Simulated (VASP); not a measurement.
# BiTeI (P3m1) in VASP: dielectric tensor with PBEsol

Aim: the dielectric tensor of BiTeI with PBEsol.

Everything below comes from runs of VASP 6.6.1. Logs are shortened: lines on timing, memory, paths and dates and some standing lists are left out, and cuts for length are marked.

## Step 1: The cell of the first run

The structure is trigonal, space group P3m1 (No. 156). Conventional cell: a = 4.262 Å, b = 4.262 Å, c = 6.584 Å, α = 90.00°, β = 90.00°, γ = 120.00°. Bi (site symmetry 3m) has 3 Te at 3.00 Å and 3 I at 3.24 Å within 4.0 Å. Te (site symmetry 3m) has 3 Bi at 3.00 Å and 3 I at 3.70 Å within 4.0 Å. I (site symmetry 3m) has 3 Bi at 3.24 Å and 3 Te at 3.70 Å and 6 I at 4.26 Å within 4.3 Å.

## Step 2: Dielectric tensor, PBEsol

File INCAR:

```
PREC = Accurate ; ENCUT = 520
EDIFF = 1E-8 ; ISMEAR = 0
SIGMA = 0.01 ; LREAL = False
LASPH = True ; NELM = 100
ALGO = Normal ; ISIF = 2
LWAVE = False ; LCHARG = False
GGA = PS ; LEPSILON = True
```

File KPOINTS:

```
regular mesh
0
Gamma
  3 3 2
```

File POSCAR:

```
BiTeI
1.0
    4.2621886586      0.0000000000      0.0000000000
   -2.1310943293      3.6911636541      0.0000000000
    0.0000000000      0.0000000000      6.5840012171
Bi Te I
1 1 1
Direct
    0.0000000000      0.0000000000      0.9205276144
    0.6666666667      0.3333333333      0.6592700637
    0.3333333333      0.6666666667      0.2395023119
```

Potentials or basis: VASP PAW PBE potentials, release 64 (Bi_d, Te, I).

The run is started by

```console
$ cat potpaw_PBE.64/Bi_d/POTCAR potpaw_PBE.64/Te/POTCAR potpaw_PBE.64/I/POTCAR > POTCAR
$ mpirun -np 1 vasp_std > vasp.out
```

OUTCAR:

```text
PREC = Accurate
   ENCUT = 520
   EDIFF = 1E-8
   ISMEAR = 0
   LREAL = False
   LASPH = True
   NELM = 100
   ISIF = 2
   GGA = PS
   LEPSILON = True

 ion  position               nearest neighbor table
   1  0.000  0.000  0.921-   2 3.00   2 3.00   2 3.00   3 3.24   3 3.24   3 3.24
   2  0.667  0.333  0.659-   1 3.00   1 3.00   1 3.00
   3  0.333  0.667  0.240-   1 3.24   1 3.24   1 3.24

  LATTYP: Found a hexagonal cell.
 ALAT       =     4.2621886586
 C/A-ratio  =     1.5447465480

  Lattice vectors:

 A1 = (   4.2621886586,   0.0000000000,   0.0000000000)
 A2 = (  -2.1310943293,   3.6911636541,   0.0000000000)
 A3 = (   0.0000000000,   0.0000000000,   6.5840012171)

Analysis of symmetry for initial positions (statically):
=====================================================================
 Subroutine PRICEL returns:
 Original cell was already a primitive cell.

 Routine SETGRP: Setting up the symmetry group for a
 hexagonal supercell.

 Subroutine GETGRP returns: Found  6 space group operations
 (whereof  6 operations were pure point group operations)
 out of a pool of 24 trial point group operations.

The static configuration has the point symmetry C_3v.

Analysis of symmetry for dynamics (positions and initial velocities):
=====================================================================
 Subroutine PRICEL returns:
 Original cell was already a primitive cell.

 Routine SETGRP: Setting up the symmetry group for a
 hexagonal supercell.

 Subroutine GETGRP returns: Found  6 space group operations
 (whereof  6 operations were pure point group operations)
 out of a pool of 24 trial point group operations.

The dynamic configuration has the point symmetry C_3v.

 Subroutine INISYM returns: Found  6 space group operations
 (whereof  6 operations are pure point group operations),
 and found     1 'primitive' translations

----------------------------------------------------------------------------------------

                                     Primitive cell

  volume of cell :     103.5824

  direct lattice vectors                    reciprocal lattice vectors
     4.262188659  0.000000000  0.000000000     0.234621243  0.135458638  0.000000000
    -2.131094329  3.691163654  0.000000000     0.000000000  0.270917275  0.000000000
     0.000000000  0.000000000  6.584001217     0.000000000  0.000000000  0.151883326

  length of vectors
     4.262188659  4.262188659  6.584001217     0.270917275  0.270917275  0.151883326

  position of ions in fractional coordinates (direct lattice)
     0.000000000  0.000000000  0.920527614
     0.666666667  0.333333333  0.659270064
     0.333333333  0.666666667  0.239502312

  ion indices of the primitive-cell ions
   primitive index   ion index
                 1           1
                 2           2
                 3           3

----------------------------------------------------------------------------------------

 KPOINTS: regular mesh

Automatic generation of k-mesh.
 Grid dimensions read from file:
 generate k-points for:    3    3    2

 Generating k-lattice:

  Cartesian coordinates                     Fractional coordinates (reciprocal lattice)
     0.078207081  0.045152879  0.000000000     0.333333333  0.000000000  0.000000000
     0.000000000  0.090305758  0.000000000     0.000000000  0.333333333  0.000000000
     0.000000000  0.000000000  0.075941663     0.000000000  0.000000000  0.500000000

  Length of vectors
     0.090305758  0.090305758  0.075941663

  Shift w.r.t. Gamma in fractional coordinates (k-lattice)
     0.000000000  0.000000000  0.000000000

 Subroutine IBZKPT returns following result:
 ===========================================

 Found      6 irreducible k-points:

 Following reciprocal coordinates:
[... 51 lines left out ...]
   LHFCALC =     F    Hartree Fock is set to
   AEXX    =    0.0000 exact exchange contribution
   IVDW    =     0    specifies the selected vdW correction
   LEPSILON=     T    determine dielectric tensor
   LRPA    =     F    only Hartree local field effects (RPA)
 non-spin polarized calculation
 Gauss-broadening in eV      SIGMA  =   0.01
  energy-cutoff  :      520.00
  volume of cell :      103.58
 maximum number of plane-waves:      2820
 NGX is ok and might be reduce to    32
   NGX = 15   NGY = 15   NGZ = 25

--------------------------------------- Ionic step        1  -------------------------------------------

 number of electron      27.9999995 magnetization

 E-fermi :   5.5948     XC(G=0):  -9.3277

 val. band max:        5.5467907781   @ k =   0.0000   0.0000   0.5000
 cond. band min:       6.5124734541   @ k =   0.0000   0.0000   0.5000
 fundamental gap:      0.9656826761
 Fermi energy:         5.5947709888

 k-point     1 :       0.0000    0.0000    0.0000
  band No.  band energies     occupation
      1     -17.4078      2.00000
      2     -17.4055      2.00000
      3     -17.4055      2.00000
      4     -17.3920      2.00000
      5     -17.3920      2.00000
      6      -8.1555      2.00000
[... 103 lines left out ...]
      5     -17.3838      2.00000
      6      -6.8191      2.00000
[... 10 lines left out ...]
     17       7.9747      0.00000
     18      11.9633      0.00000

  FORCE on cell =-STRESS in cart. coord.  units (eV):
  Direction    XX          YY          ZZ          XY          YZ          ZX
  --------------------------------------------------------------------------------------
  -------------------------------------------------------------------------------------
  Total        1.6709069      1.6709069      1.2985570     -0.0000000      0.0000000      0.0000000
  in kB       25.8450248     25.8450248     20.0856428     -0.0000000      0.0000000      0.0000000
  external PRESSURE =      23.9252308 kB  Pullay stress =       0.0000000 kB

 VOLUME and BASIS-vectors are now :
 -----------------------------------------------------------------------------
  energy-cutoff  :      520.00
  volume of cell :      103.58
      direct lattice vectors                 reciprocal lattice vectors
     4.262188659  0.000000000  0.000000000     0.234621243  0.135458638  0.000000000
    -2.131094329  3.691163654  0.000000000     0.000000000  0.270917275  0.000000000
     0.000000000  0.000000000  6.584001217     0.000000000  0.000000000  0.151883326

 POSITION                                       TOTAL-FORCE (eV/Angst)
 -----------------------------------------------------------------------------------
      0.00000      0.00000      6.06075         0.000000     -0.000000     -0.179967
      2.13109      1.23039      4.34063        -0.000000     -0.000000      0.374189
     -0.00000      2.46078      1.57688        -0.000000      0.000000     -0.194222
 -----------------------------------------------------------------------------------
    total drift:                                0.000000     -0.000000      0.000194

  FREE ENERGIE OF THE ION-ELECTRON SYSTEM (eV)
  ---------------------------------------------------
  free  energy   TOTEN  =       -10.4573299396 eV

  energy  without entropy=      -10.4573299396  energy(sigma->0) =      -10.45732994

 HEAD OF MICROSCOPIC STATIC DIELECTRIC TENSOR (INDEPENDENT PARTICLE, excluding Hartree and local field effects)
 ------------------------------------------------------
          25.016600    -0.000000    -0.000000
           0.000000    25.016600    -0.000000
           0.000000     0.000000    28.578006
 ------------------------------------------------------

 Free energy of the ion-electron system (eV)
  ---------------------------------------------------
  ---------------------------------------------------
  free energy    TOTEN  =        -6.97765136 eV

  energy without entropy =       -6.97765136

------------------------ aborting loop because EDIFF is reached ----------------------------------------

--------------------------------------- Ionic step        2  -------------------------------------------

------------------------ aborting loop because EDIFF is reached ----------------------------------------

--------------------------------------- Ionic step        3  -------------------------------------------

 Free energy of the ion-electron system (eV)
  ---------------------------------------------------
  ---------------------------------------------------
  free energy    TOTEN  =        -6.39364306 eV

  energy without entropy =       -6.39364306

------------------------ aborting loop because EDIFF is reached ----------------------------------------

 PIEZOELECTRIC TENSOR FIELD DIRECTION 3  (e Angst)
 -----------------------------------------------------------------------------
    -0.00601  0.00000 -0.00000           (  0.09548  0.00000 -0.00000)
     0.00000 -0.00601  0.00000           (  0.00000  0.09548  0.00000)
    -0.00000 -0.00000 -2.55121           (  0.00000  0.00000  0.09649)

 PIEZOELECTRIC TENSOR FIELD DIRECTION 3  (C/m^2)
 -----------------------------------------------------------------------------
    -0.00093  0.00000 -0.00000
     0.00000 -0.00093  0.00000
    -0.00000 -0.00000 -0.39461

 MACROSCOPIC STATIC DIELECTRIC TENSOR (including local field effects in DFT)
 ------------------------------------------------------
          23.838731     0.000000    -0.000000
          -0.000000    23.838731     0.000000
           0.000000     0.000000    22.186134
 ------------------------------------------------------

 PIEZOELECTRIC TENSOR (including local field effects)  for field in x, y, z        (e  Angst)
          XX          YY          ZZ          XY          YZ          ZX
  --------------------------------------------------------------------------------
  x     0.00000    -0.00000     0.00000    -0.87368     0.00000    -0.76978
  y    -0.87368     0.87368     0.00000     0.00000    -0.76974    -0.00000
  z    -0.00601    -0.00601    -2.55121     0.00000     0.00000     0.00000

 PIEZOELECTRIC TENSOR (including local field effects)  for field in x, y, z        (C/m^2)
          XX          YY          ZZ          XY          YZ          ZX
  --------------------------------------------------------------------------------
  x     0.00000    -0.00000     0.00000    -0.13514     0.00000    -0.11907
  y    -0.13514     0.13514     0.00000     0.00000    -0.11906    -0.00000
  z    -0.00093    -0.00093    -0.39461     0.00000     0.00000     0.00000

 BORN EFFECTIVE CHARGES (including local field effects) (in |e|, cummulative output)
 ---------------------------------------------------------------------------------
 ion    1
    1     6.94857     0.00000     0.00000
    2     0.00000     6.94857     0.00000
    3     0.00000     0.00000     0.95662
 ion    2
    1    -3.60334     0.00000     0.00000
    2     0.00000    -3.60334     0.00000
    3     0.00000     0.00000     1.34332
 ion    3
    1    -3.34524     0.00000     0.00000
    2     0.00000    -3.34524     0.00000
    3     0.00000     0.00000    -2.29994
```

It took 6.9 min on 1 thread of Intel Xeon 8259CL, shared host; peak memory 0.26 GiB.

What came out:

- Band gap on the k mesh: 0.97 eV
- Electronic dielectric tensor (diagonal): 23.84, 23.84, 22.19
- Born charges (mean of the diagonal): Bi +4.95; Te -1.95; I -3.00 e

Electronic dielectric tensor:
```
23.84  0.00  0.00
 0.00 23.84  0.00
 0.00  0.00 22.19
```

Born effective charge tensors (e):
atom 1, Bi
```
6.95 0.00 0.00
0.00 6.95 0.00
0.00 0.00 0.96
```
atom 2, Te
```
-3.60  0.00  0.00
 0.00 -3.60  0.00
 0.00  0.00  1.34
```
atom 3, I
```
-3.35  0.00  0.00
 0.00 -3.35  0.00
 0.00  0.00 -2.30
```

Caveat: the k points lie up to 0.57 Å⁻¹ apart; the PAW data sets were made with another functional, which shifts forces and pressure a little; spin-orbit coupling is left out, which moves the levels of the heavy elements. A k mesh can miss the band edges.
